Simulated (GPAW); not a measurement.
# PbO2 (Fm-3m) in GPAW: a series of runs

The runs below take PbO2 through band structure, equation of state, with LDA.

Program: GPAW 26.7.0. These are calculated values, not measurements. Logs are shortened: lines on timing, memory, paths and dates and some standing lists are left out, and cuts for length are marked. The log counts tension as positive stress, the text compression.

## Step 1: Starting point

The structure is cubic, space group Fm-3m (No. 225). Conventional cell: a = 5.404 Å, b = 5.404 Å, c = 5.404 Å, α = 90.00°, β = 90.00°, γ = 90.00°. Around Pb (site symmetry m-3m) lie 8 O at 2.34 Å. O (site symmetry -43m) is surrounded by 4 Pb at 2.34 Å.

The cell comes from a database or a generator and needn't be the stable form of this composition.

## Step 2: Band structure, LDA

Input file run.py:

```python
from ase import Atoms
from ase.dft.bandgap import bandgap
from ase.io import write
from ase.units import GPa
from gpaw import GPAW, PW

atoms = Atoms(['Pb', 'O', 'O'],
              cell=[[0.0, 2.701992, 2.701992],
                    [2.701992, 0.0, 2.701992],
                    [2.701992, 2.701992, 0.0]],
              scaled_positions=[[0.0, 0.0, 0.0],
                                [0.75, 0.75, 0.75],
                                [0.25, 0.25, 0.25]],
              pbc=True)

calc = GPAW(mode=PW(800),
            xc='LDA',
            kpts={'size': (9, 9, 9), 'gamma': True},
            occupations={'name': 'fermi-dirac', 'width': 0.05},
            nbands=24,
            convergence={'density': 1e-05, 'energy': 1e-05},
            maxiter=150,
            txt='gpaw.txt')
atoms.calc = calc
energy = atoms.get_potential_energy()
forces = atoms.get_forces()
stress = atoms.get_stress()
calc.write('gs.gpw')
write('result.traj', atoms)
print(f'Energy: {energy:.6f} eV')
print('Forces (eV/A):')
print(forces.round(4))
print('Stress (GPa):', (stress / GPa).round(3))
print('Fermi level:', round(calc.get_fermi_level(), 4), 'eV')
print(f'Gap: {bandgap(calc)[0]:.4f} eV, direct: {bandgap(calc, direct=True)[0]:.4f} eV')

path = atoms.cell.bandpath('GXWKGLUWLK,UX', npoints=60, eps=1e-4)
bs_calc = calc.fixed_density(kpts=path, symmetry='off', nbands=35,
                             convergence={'bands': 'CBM+6.0', 'eigenstates': 1e-6}, txt='bands.txt')
bs = bs_calc.band_structure()
bs.write('bs.json')
print(f'Gap on the path: {bandgap(bs_calc)[0]:.4f} eV')
```

Potentials or basis: the program's PAW data sets (release 1.2.1) made for this functional, pw.

Command:

```sh
> OMP_NUM_THREADS=1 python run.py
```

gpaw.txt:

```text
__  _  _
 | _ |_)|_||  |
 |__||  | ||/\| - 26.7.0

Input parameters:
  mode=PW(ecut=800.0),
  convergence={'density': 1e-05, 'energy': 1e-05},
  kpts=MonkhorstPack(size=(9, 9, 9), gamma=True),
  maxiter=150,
  nbands=24,
  occupations=Occupations(name='fermi-dirac', width=0.05),
  xc=XC(name='LDA')

Diagonalizing LCAO Hamiltonian
Converting LCAO to pw mode

                    O

           O

       Pb

Atoms  # Å, Bohr magnetons
|   | symbol |        x |        y |        z |    initial magnetic moments |
|---|--------|----------|----------|----------|-----------------------------|
| 0 |     Pb | 0.000000 | 0.000000 | 0.000000 | ( 0.0000,  0.0000,  0.0000) |
| 1 |      O | 4.052988 | 4.052988 | 4.052988 | ( 0.0000,  0.0000,  0.0000) |
| 2 |      O | 1.350996 | 1.350996 | 1.350996 | ( 0.0000,  0.0000,  0.0000) |

Unit cell  # Å
| periodic |        x |        y |        z |  lengths |    angles |
|----------|----------|----------|----------|----------|-----------|
|      yes | 0.000000 | 2.701992 | 2.701992 | 3.821194 | 60.000000 |
|      yes | 2.701992 | 0.000000 | 2.701992 | 3.821194 | 60.000000 |
|      yes | 2.701992 | 2.701992 | 0.000000 | 3.821194 | 60.000000 |

Number of symmetries: 48
Symmetry operations  # r_c * U_cc + t_c -> r_c
|    | kind |            matrix            |
|----|------|------------------------------|
|  0 |  σ   |  1, 0, 0,  1, 0,-1,  1,-1, 0 |
|  1 |  C2  |  1, 0, 0,  1,-1, 0,  1, 0,-1 |
|  2 |  E   |  1, 0, 0,  0, 1, 0,  0, 0, 1 |
|  3 |  σ   |  1, 0, 0,  0, 0, 1,  0, 1, 0 |
|  4 |  C4  |  1, 0,-1,  1, 0, 0,  1,-1, 0 |
|  5 |  S6  |  1, 0,-1,  1,-1, 0,  1, 0, 0 |
|  6 |  σ   |  1, 0,-1,  0, 1,-1,  0, 0,-1 |
|  7 |  C3  |  1, 0,-1,  0, 0,-1,  0, 1,-1 |
|  8 |  S6  |  1,-1, 0,  1, 0, 0,  1, 0,-1 |
|  9 |  C4  |  1,-1, 0,  1, 0,-1,  1, 0, 0 |
| 10 |  C3  |  1,-1, 0,  0,-1, 1,  0,-1, 0 |
| 11 |  σ   |  1,-1, 0,  0,-1, 0,  0,-1, 1 |
| 12 |  σ   |  0, 1, 0,  1, 0, 0,  0, 0, 1 |
| 13 |  C4  |  0, 1, 0,  0, 1,-1, -1, 1, 0 |
| 14 |  C3  |  0, 1, 0,  0, 0, 1,  1, 0, 0 |
| 15 |  S6  |  0, 1, 0, -1, 1, 0,  0, 1,-1 |
| 16 |  C2  |  0, 1,-1,  1, 0,-1,  0, 0,-1 |
| 17 |  σ   |  0, 1,-1,  0, 1, 0, -1, 1, 0 |
| 18 |  S4  |  0, 1,-1,  0, 0,-1,  1, 0,-1 |
| 19 |  C4  |  0, 1,-1, -1, 1, 0,  0, 1, 0 |
| 20 |  C3  |  0, 0, 1,  1, 0, 0,  0, 1, 0 |
| 21 |  σ   |  0, 0, 1,  0, 1, 0,  1, 0, 0 |
| 22 |  S6  |  0, 0, 1,  0,-1, 1, -1, 0, 1 |
| 23 |  C4  |  0, 0, 1, -1, 0, 1,  0,-1, 1 |
| 24 |  S4  |  0, 0,-1,  1, 0,-1,  0, 1,-1 |
| 25 |  C3  |  0, 0,-1,  0, 1,-1,  1, 0,-1 |
| 26 |  C2  |  0, 0,-1,  0,-1, 0, -1, 0, 0 |
| 27 |  S6  |  0, 0,-1, -1, 0, 0,  0,-1, 0 |
| 28 |  S4  |  0,-1, 1,  1,-1, 0,  0,-1, 0 |
| 29 |  C4  |  0,-1, 1,  0, 0, 1, -1, 0, 1 |
| 30 |  C2  |  0,-1, 1,  0,-1, 0,  1,-1, 0 |
| 31 |  σ   |  0,-1, 1, -1, 0, 1,  0, 0, 1 |
| 32 |  C3  |  0,-1, 0,  1,-1, 0,  0,-1, 1 |
| 33 |  S6  |  0,-1, 0,  0, 0,-1, -1, 0, 0 |
| 34 |  S4  |  0,-1, 0,  0,-1, 1,  1,-1, 0 |
| 35 |  C2  |  0,-1, 0, -1, 0, 0,  0, 0,-1 |
| 36 |  C2  | -1, 1, 0,  0, 1, 0,  0, 1,-1 |
| 37 |  S6  | -1, 1, 0,  0, 1,-1,  0, 1, 0 |
| 38 |  S4  | -1, 1, 0, -1, 0, 1, -1, 0, 0 |
| 39 |  C3  | -1, 1, 0, -1, 0, 0, -1, 0, 1 |
| 40 |  S6  | -1, 0, 1,  0, 0, 1,  0,-1, 1 |
| 41 |  C2  | -1, 0, 1,  0,-1, 1,  0, 0, 1 |
| 42 |  C3  | -1, 0, 1, -1, 1, 0, -1, 0, 0 |
| 43 |  S4  | -1, 0, 1, -1, 0, 0, -1, 1, 0 |
| 44 |  C2  | -1, 0, 0,  0, 0,-1,  0,-1, 0 |
| 45 |  i   | -1, 0, 0,  0,-1, 0,  0, 0,-1 |
| 46 |  σ   | -1, 0, 0, -1, 1, 0, -1, 0, 1 |
| 47 |  C2  | -1, 0, 0, -1, 0, 1, -1, 1, 0 |

BZ-sampling:
  Number of BZ points: 729
  Number of IBZ points: 35

  Monkhorst-Pack size: [9, 9, 9]
  Monkhorst-Pack shift: [0, 0, 0]

K-points  # in reciprocal-cell coordinates
|     |                                coordinates |     weight |
|-----|--------------------------------------------|------------|
|   0 | (  0.00000000,   0.00000000,   0.00000000) | 0.00137174 |
|   1 | (  0.11111111,   0.11111111,   0.00000000) | 0.00823045 |
|   2 | (  0.11111111,   0.11111111,   0.11111111) | 0.01097394 |
|   3 | (  0.22222222,   0.11111111,   0.11111111) | 0.01646091 |
|   4 | (  0.22222222,   0.22222222,   0.00000000) | 0.00823045 |
|   5 | (  0.22222222,   0.22222222,   0.11111111) | 0.03292181 |
|   6 | (  0.22222222,   0.22222222,   0.22222222) | 0.01097394 |
|   7 | (  0.33333333,   0.22222222,   0.11111111) | 0.03292181 |
|   8 | (  0.33333333,   0.22222222,   0.22222222) | 0.03292181 |
|   9 | (  0.33333333,   0.33333333,  -0.33333333) | 0.01646091 |
| ... |                                            |            |
|  34 | (  0.44444444,   0.44444444,   0.44444444) | 0.01097394 |

Plane wave coefficients: 2085
Cutoff: 800.0 eV

Spin-components: 1 (collinear spins)
Bands:           24
Projectors:      16
Spin-degeneracy: 2
Datatype:        complex128

Parallelization:
  kpt:    1
  domain: 1
  band:   1

Density:
  Valence electrons: 26.0
  Components: 1
  Grid points: [25 25 25]
  Charge: 0.0  # |e|

Potential:
  Grid points: [25 25 25]

species:
  Pb:
    name:    Lead
    Z:       82.0
    valence: 14
    core:    68
    charge:  0.0  # [|e|]
    compensation charges:
      type: gauss
      rc: 0.38  # [Å]
      lmax: 2
    cutoffs:
      filter: 2.36  # [Å]
      core: 2.43  # [Å]
    projectors
    | kind |    occ | energy [eV] | rcut [Å] |
    |------|--------|-------------|----------|
    |   6s |  2.000 |     -12.249 |    1.259 |
    |   6p |  2.000 |      -3.713 |    1.275 |
    |   5d | 10.000 |     -21.326 |    1.217 |
    |    s |        |      14.962 |    1.259 |
    |    p |        |      23.498 |    1.275 |
    |    d |        |       5.885 |    1.217 |

    Using partial waves for Pb as LCAO basis

  O:
    name:    Oxygen
    Z:       8.0
    valence: 6
    core:    2
    charge:  0.0  # [|e|]
    compensation charges:
      type: gauss
      rc: 0.21  # [Å]
      lmax: 2
    cutoffs:
      filter: 1.17  # [Å]
      core: 0.83  # [Å]
    projectors
    | kind |    occ | energy [eV] | rcut [Å] |
    |------|--------|-------------|----------|
    |   2s |  2.000 |     -23.752 |    0.688 |
    |   2p |  4.000 |      -9.195 |    0.598 |
    |    s |        |       3.459 |    0.688 |
    |    p |        |      18.016 |    0.598 |
    |    d |        |       0.000 |    0.619 |

    Using partial waves for O as LCAO basis

Reference energy: -571026.749767  # eV

eigensolver:
  PPCG
  Converge bands: occupied
  niter=2

density mixing:
  MSR1-Mixer
  Pratt-step length: 0.05
  Maximum mixing coefficient: 0.75
  Old densities: 10
  SVD Regularization: 0.005
  Good broyden scale: 1.0
  Trust region scale: 1.0
  Backstep threshold: 4.0
  History deletion threshold: 6.0
  Fourier metric: weight=20.0, sigma=0.015

occupation numbers:
  Fermi-Dirac:
    width: 0.0500  # eV

poisson solver:
  ecut: 6400.0  # eV

xc functional:
  name: None

convergence criteria:
- Maximum integral of absolute [dens]ity change: 1e-05 electrons / valence electron
- Maximum [total energy] change in last 3 cyles: 1e-05 eV / valence electron
- Maximum integral of absolute [eigenst]ate change: 4e-08 eV^2 / valence electron
maximum number of iterations: 150

SCF iterations
|iter     | |      energy | eigst |  dens |
|---------|-|-------------|-------|-------|
|iter:   1| |  -21.270211 | +0.12 |       |
|iter:   2| |  -20.566791 | -1.63 | -0.91 |
|iter:   3| |  -18.856392 | -0.93 | -0.97 |
|iter:   4| |  -18.833828 | -3.32 | -1.54 |
|iter:   5| |  -18.828656 | -3.63 | -1.83 |
|iter:   6| |  -18.828719 | -5.08 | -3.03 |
|iter:   7| |  -18.828736c| -5.79 | -3.42 |
|iter:   8| |  -18.828736c| -7.51c| -4.30 |
|iter:   9| |  -18.828737c| -7.55c| -5.05c|

Converged in 9 steps
Energy contributions relative to reference atoms: (reference = -571026.749767)

Energy contributions:
  Kinetic:          19.186459
  Coulomb:         -17.642409
  Zero:              0.131745
  External:          0.000000
  Xc:              -20.501617
  Entropy:          -0.005830
  Spinorbit:         0.000000
  ----------------------------
  Free energy:     -18.831652
  Extrapolated:    -18.828737

dipole moment: (-22.165083, -22.165083, -22.165083)  # |e|*Ang

Fermi level: 6.036
Eigenvalues  # (at kpt = [0.000, 0.000, 0.000])
| band index |      eig [eV] | occ [0-2] |
|------------|---------------|-----------|
|          0 |       -12.229 |     2.000 |
|        ... |               |           |
|          6 |        -9.265 |     2.000 |
|          7 |         3.334 |     2.000 |
|          8 |         4.064 |     2.000 |
|          9 |         4.064 |     2.000 |
|         10 |         4.064 |     2.000 |
|         11 |         4.811 |     2.000 |
[... 8 lines left out ...]
|         20 |        25.963 |     0.000 |
|         21 |        25.963 |     0.000 |
|        ... |               |           |
|         23 |        27.559 |     0.000 |

No gap
No difference between direct/indirect transitions

Forces  # eV/Ang
|        x |        y |        z |
|----------|----------|----------|
| -0.00000 |  0.00000 | -0.00000 |  # Pb   0
|  0.00000 | -0.00000 |  0.00000 |  # O    1
|  0.00000 |  0.00000 |  0.00000 |  # O    2

Stress tensor  # eV/Ang^3
|         x |         y |         z |
|-----------|-----------|-----------|
|  0.071371 | -0.000000 | -0.000000 |
| -0.000000 |  0.071371 | -0.000000 |
| -0.000000 | -0.000000 |  0.071371 |

# Writing to gs.gpw (mode='')
```

Run time: 51 s. Hardware: 1 thread of Arm Neoverse V2, shared host; peak memory 0.31 GiB.

What came out:

```yaml
Free_energy: -18.8317 eV
Pressure: -11.4 GPa
Band_gap_along_the_path: none (metal or under the smearing width)
```

Levels at the corners of the path, in eV from the Fermi level:
```csv
point,band 9,band 10,band 11,band 12,band 13,band 14,band 15
Γ,-1.97,-1.97,-1.97,-1.22,-1.22,-1.22,6.73
X,-4.54,-4.54,-0.24,-0.13,-0.13,1.59,6.04
W,-4.85,-2.60,-2.60,-0.39,0.02,2.19,8.35
K,-4.27,-4.09,-1.31,-0.49,-0.23,2.09,7.39
Γ,-1.97,-1.97,-1.97,-1.22,-1.22,-1.22,6.73
L,-3.34,-2.81,-2.81,-1.42,-1.42,2.55,6.92
U,-4.27,-4.09,-1.31,-0.49,-0.23,2.09,7.39
W,-4.85,-2.60,-2.60,-0.39,0.02,2.19,8.35
L,-3.34,-2.81,-2.81,-1.42,-1.42,2.55,6.92
K,-4.27,-4.09,-1.31,-0.49,-0.23,2.09,7.39
U,-4.27,-4.09,-1.31,-0.49,-0.23,2.09,7.39
X,-4.54,-4.54,-0.24,-0.13,-0.13,1.59,6.04
```

Caveat: spin-orbit coupling is left out, which moves the levels of the heavy elements.

## Step 3: Equation of state, LDA

Input file run.py:

```python
from ase import Atoms
from ase.eos import EquationOfState
from ase.io import Trajectory
from ase.units import GPa
from gpaw import GPAW, PW

atoms = Atoms(['Pb', 'O', 'O'],
              cell=[[0.0, 2.701992, 2.701992],
                    [2.701992, 0.0, 2.701992],
                    [2.701992, 2.701992, 0.0]],
              scaled_positions=[[0.0, 0.0, 0.0],
                                [0.75, 0.75, 0.75],
                                [0.25, 0.25, 0.25]],
              pbc=True)

traj = Trajectory('eos.traj', 'w')
volumes, energies = [], []
for x in [0.94, 0.96, 0.98, 1.0, 1.02, 1.04, 1.06]:
    a = atoms.copy()
    a.set_cell(atoms.cell * x**(1 / 3), scale_atoms=True)
    calc = GPAW(mode=PW(800),
                xc='LDA',
                kpts={'size': (9, 9, 9), 'gamma': True},
                occupations={'name': 'fermi-dirac', 'width': 0.05},
                nbands=24,
                convergence={'density': 1e-05, 'energy': 1e-05},
                maxiter=150,
                txt=f'eos-{x:.2f}.txt')
    a.calc = calc
    energies.append(a.get_potential_energy(force_consistent=True))
    volumes.append(a.get_volume())
    p = -a.get_stress()[:3].mean() / GPa
    calc.write(f'eos-{x:.2f}.gpw')
    traj.write(a)
    print(f'{x:.2f} {volumes[-1]:10.4f} A^3 {energies[-1]:14.6f} eV {p:9.3f} GPa', flush=True)

v0, e0, B = EquationOfState(volumes, energies, eos='birchmurnaghan').fit()
print(f'V0 = {v0:.4f} A^3, E0 = {e0:.6f} eV, B0 = {B / GPa:.2f} GPa')
```

Potentials or basis: the program's PAW data sets (release 1.2.1) made for this functional, pw.

Command:

```sh
> OMP_NUM_THREADS=1 python run.py
```

Output:

```text
__  _  _
 | _ |_)|_||  |
 |__||  | ||/\| - 26.7.0

Input parameters:
  mode=PW(ecut=800.0),
  convergence={'density': 1e-05, 'energy': 1e-05},
  kpts=MonkhorstPack(size=(9, 9, 9), gamma=True),
  maxiter=150,
  nbands=24,
  occupations=Occupations(name='fermi-dirac', width=0.05),
  xc=XC(name='LDA')

Diagonalizing LCAO Hamiltonian
Converting LCAO to pw mode

                    O

           O

       Pb

Atoms  # Å, Bohr magnetons
|   | symbol |        x |        y |        z |    initial magnetic moments |
|---|--------|----------|----------|----------|-----------------------------|
| 0 |     Pb | 0.000000 | 0.000000 | 0.000000 | ( 0.0000,  0.0000,  0.0000) |
| 1 |      O | 3.970251 | 3.970251 | 3.970251 | ( 0.0000,  0.0000,  0.0000) |
| 2 |      O | 1.323417 | 1.323417 | 1.323417 | ( 0.0000,  0.0000,  0.0000) |

Unit cell  # Å
| periodic |        x |        y |        z |  lengths |    angles |
|----------|----------|----------|----------|----------|-----------|
|      yes | 0.000000 | 2.646834 | 2.646834 | 3.743188 | 60.000000 |
|      yes | 2.646834 | 0.000000 | 2.646834 | 3.743188 | 60.000000 |
|      yes | 2.646834 | 2.646834 | 0.000000 | 3.743188 | 60.000000 |

Number of symmetries: 48
Symmetry operations  # r_c * U_cc + t_c -> r_c
|    | kind |            matrix            |
|----|------|------------------------------|
|  0 |  σ   |  1, 0, 0,  1, 0,-1,  1,-1, 0 |
|  1 |  C2  |  1, 0, 0,  1,-1, 0,  1, 0,-1 |
|  2 |  E   |  1, 0, 0,  0, 1, 0,  0, 0, 1 |
|  3 |  σ   |  1, 0, 0,  0, 0, 1,  0, 1, 0 |
|  4 |  C4  |  1, 0,-1,  1, 0, 0,  1,-1, 0 |
|  5 |  S6  |  1, 0,-1,  1,-1, 0,  1, 0, 0 |
|  6 |  σ   |  1, 0,-1,  0, 1,-1,  0, 0,-1 |
|  7 |  C3  |  1, 0,-1,  0, 0,-1,  0, 1,-1 |
|  8 |  S6  |  1,-1, 0,  1, 0, 0,  1, 0,-1 |
|  9 |  C4  |  1,-1, 0,  1, 0,-1,  1, 0, 0 |
| 10 |  C3  |  1,-1, 0,  0,-1, 1,  0,-1, 0 |
| 11 |  σ   |  1,-1, 0,  0,-1, 0,  0,-1, 1 |
| 12 |  σ   |  0, 1, 0,  1, 0, 0,  0, 0, 1 |
| 13 |  C4  |  0, 1, 0,  0, 1,-1, -1, 1, 0 |
| 14 |  C3  |  0, 1, 0,  0, 0, 1,  1, 0, 0 |
| 15 |  S6  |  0, 1, 0, -1, 1, 0,  0, 1,-1 |
| 16 |  C2  |  0, 1,-1,  1, 0,-1,  0, 0,-1 |
| 17 |  σ   |  0, 1,-1,  0, 1, 0, -1, 1, 0 |
| 18 |  S4  |  0, 1,-1,  0, 0,-1,  1, 0,-1 |
| 19 |  C4  |  0, 1,-1, -1, 1, 0,  0, 1, 0 |
| 20 |  C3  |  0, 0, 1,  1, 0, 0,  0, 1, 0 |
| 21 |  σ   |  0, 0, 1,  0, 1, 0,  1, 0, 0 |
| 22 |  S6  |  0, 0, 1,  0,-1, 1, -1, 0, 1 |
| 23 |  C4  |  0, 0, 1, -1, 0, 1,  0,-1, 1 |
| 24 |  S4  |  0, 0,-1,  1, 0,-1,  0, 1,-1 |
| 25 |  C3  |  0, 0,-1,  0, 1,-1,  1, 0,-1 |
| 26 |  C2  |  0, 0,-1,  0,-1, 0, -1, 0, 0 |
| 27 |  S6  |  0, 0,-1, -1, 0, 0,  0,-1, 0 |
| 28 |  S4  |  0,-1, 1,  1,-1, 0,  0,-1, 0 |
| 29 |  C4  |  0,-1, 1,  0, 0, 1, -1, 0, 1 |
[... 99 lines left out ...]
      rc: 0.21  # [Å]
      lmax: 2
    cutoffs:
      filter: 1.17  # [Å]
      core: 0.83  # [Å]
    projectors
    | kind |    occ | energy [eV] | rcut [Å] |
    |------|--------|-------------|----------|
    |   2s |  2.000 |     -23.752 |    0.688 |
    |   2p |  4.000 |      -9.195 |    0.598 |
    |    s |        |       3.459 |    0.688 |
    |    p |        |      18.016 |    0.598 |
    |    d |        |       0.000 |    0.619 |

    Using partial waves for O as LCAO basis

Reference energy: -571026.749767  # eV

eigensolver:
  PPCG
  Converge bands: occupied
  niter=2

density mixing:
  MSR1-Mixer
  Pratt-step length: 0.05
  Maximum mixing coefficient: 0.75
  Old densities: 10
  SVD Regularization: 0.005
  Good broyden scale: 1.0
  Trust region scale: 1.0
  Backstep threshold: 4.0
  History deletion threshold: 6.0
  Fourier metric: weight=20.0, sigma=0.015

occupation numbers:
  Fermi-Dirac:
    width: 0.0500  # eV

poisson solver:
  ecut: 6400.0  # eV

xc functional:
  name: None

convergence criteria:
- Maximum integral of absolute [dens]ity change: 1e-05 electrons / valence electron
- Maximum [total energy] change in last 3 cyles: 1e-05 eV / valence electron
- Maximum integral of absolute [eigenst]ate change: 4e-08 eV^2 / valence electron
maximum number of iterations: 150

SCF iterations
|iter     | |      energy | eigst |  dens |
|---------|-|-------------|-------|-------|
|iter:   1| |  -21.512733 | +0.14 |       |
|iter:   2| |  -20.792580 | -1.63 | -0.90 |
|iter:   3| |  -18.962533 | -0.87 | -0.96 |
|iter:   4| |  -18.941685 | -3.26 | -1.55 |
|iter:   5| |  -18.937384 | -3.62 | -1.85 |
|iter:   6| |  -18.937460 | -5.10 | -3.05 |
|iter:   7| |  -18.937479c| -5.85 | -3.46 |
|iter:   8| |  -18.937480c| -7.57c| -4.28 |
|iter:   9| |  -18.937480c| -7.61c| -4.99 |
|iter:  10| |  -18.937480c| -8.42c| -5.76c|

Converged in 10 steps
Energy contributions relative to reference atoms: (reference = -571026.749767)

Energy contributions:
  Kinetic:          28.085444
  Coulomb:         -24.539004
  Zero:              0.092336
  External:          0.000000
  Xc:              -22.573372
  Entropy:          -0.005766
  Spinorbit:         0.000000
  ----------------------------
  Free energy:     -18.940363
  Extrapolated:    -18.937480

dipole moment: (-21.665142, -21.665142, -21.665142)  # |e|*Ang

Fermi level: 6.908
Eigenvalues  # (at kpt = [0.000, 0.000, 0.000])
| band index |      eig [eV] | occ [0-2] |
|------------|---------------|-----------|
|          0 |       -11.891 |     2.000 |
|        ... |               |           |
|          6 |        -8.436 |     2.000 |
|          7 |         4.685 |     2.000 |
|          8 |         4.830 |     2.000 |
|          9 |         4.830 |     2.000 |
|         10 |         4.830 |     2.000 |
|         11 |         5.550 |     2.000 |
[... 8 lines left out ...]
|         20 |        27.524 |     0.000 |
|         21 |        27.524 |     0.000 |
|        ... |               |           |
|         23 |        29.317 |     0.000 |

No gap
No difference between direct/indirect transitions

Stress tensor  # eV/Ang^3
|        x |         y |         z |
|----------|-----------|-----------|
| 0.019198 |  0.000000 |  0.000000 |
| 0.000000 |  0.019198 | -0.000000 |
| 0.000000 | -0.000000 |  0.019198 |

# Writing to eos-0.94.gpw (mode='')
```

Wall time 3.2 min (1 thread of Arm Neoverse V2, shared host); peak memory 0.26 GiB.

What came out:

* Equilibrium volume: 12.15 Å³/atom (rough: see the caveat)
* Bulk modulus: 174 GPa (rough)

Energy against volume, from the lowest point:
```tsv
volume (Å³/atom)	energy (meV/atom)
12.362	0.00
12.625	7.42
12.888	19.66
13.151	36.24
13.414	56.54
13.677	80.12
13.940	106.56
```

Caveat: the minimum lies near or beyond the end of the volumes run. The run has no spin-orbit coupling, so splittings on Pb are missing.
